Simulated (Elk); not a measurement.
Crystal: Si.

```
Si
1.0
     0.00000    2.72185    2.72185
     2.72185    0.00000    2.72185
     2.72185    2.72185    0.00000
Si
2
Direct
  0.50000 0.50000 0.50000
  0.75000 0.75000 0.75000
```

Base run:

| Item | Value |
| --- | --- |
| Program | Elk 11.2.3 (patched build) |
| Functional | TB-mBJ |
| Potentials or basis | APW+lo |
| rgkmax | 8 |
| k mesh | 8 × 8 × 8 |
| Occupations | fermi-dirac, width 0.05 eV |
| Spin | no spin polarisation |

Its results: band gap on the k mesh 1.29 eV, indirect (least direct gap 3.22 eV).

Q: The run is repeated on the same cell with these changes: functional from TB-mBJ to LDA. What comes out?

A: Band gap on the k mesh 0.53 eV, indirect (least direct gap 2.53 eV).

Caveats: some core charge leaks from the spheres; this is a model potential without an energy functional, so only levels have meaning (some runs).

A k mesh can miss the band edges.

Wall time of the runs with 2 atoms in the input: LDA band structure, 6 s; TB-mBJ band structure, 18 s. They ran on 4 threads of Arm Neoverse V1. Launch command: `OMP_NUM_THREADS=4 elk`. The times give a sense of scale, and aren't a controlled comparison. The hosts were shared with other jobs.
